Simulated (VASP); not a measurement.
ScF3:

```
Sc F
1.0
     4.01245    0.00000    0.00000
     0.00000    4.01245    0.00000
     0.00000    0.00000    4.01245
Sc F
1 3
Direct
  0.00000 0.00000 0.00000
  0.00000 0.00000 0.50000
  0.00000 0.50000 0.00000
  0.50000 0.00000 0.00000
```

- Program: VASP 6.6.1
- Task: relaxation of cell and atoms
- Functional: r2SCAN
- Potentials or basis: VASP PAW PBE potentials, release 64 (Sc_sv, F)
- Cutoff: 600 eV
- k mesh: 6 × 6 × 6
- Occupations: gaussian, width 0.02 eV
- Spin: no spin polarisation

At the start: pressure 2.1 GPa; volume 16.15 Å³/atom.

**Question.** Where does the relaxation end?

**Answer.** Over 3 steps the energy falls by 2.3 meV/atom and the volume is 16.49 Å³/atom (+2.1 %); space group Pm-3m (No. 221, to 0.05 Å).

The path:
```
step  energy change (eV)  largest force (eV/Å)  pressure (GPa)  volume (Å³)
   1              0.0000                0.0000            2.14        64.60
   2             -0.0071                0.0000           -0.97        66.64
   3             -0.0091                0.0000           -0.02        65.98
```

Final structure:
```yaml
crystal:
  lattice:
    - [4.04080, 0.00000, 0.00000]
    - [0.00000, 4.04080, 0.00000]
    - [0.00000, 0.00000, 4.04080]
  atoms:
    - { symbol: Sc, position: [0.00000, 0.00000, 0.00000] }
    - { symbol: F, position: [0.00000, 0.00000, 0.50000] }
    - { symbol: F, position: [0.00000, 0.50000, 0.00000] }
    - { symbol: F, position: [0.50000, 0.00000, 0.00000] }
```

Caveat: the PAW data sets were made with another functional, which shifts forces and pressure a little.

The r2SCAN cell relaxation behind this (4 atoms in its input) took 5.5 min of wall time on 2 MPI ranks of AMD EPYC 7R43 (Zen 3). Command: `mpirun -np 2 vasp_std > vasp.out`. The host was shared with other jobs.
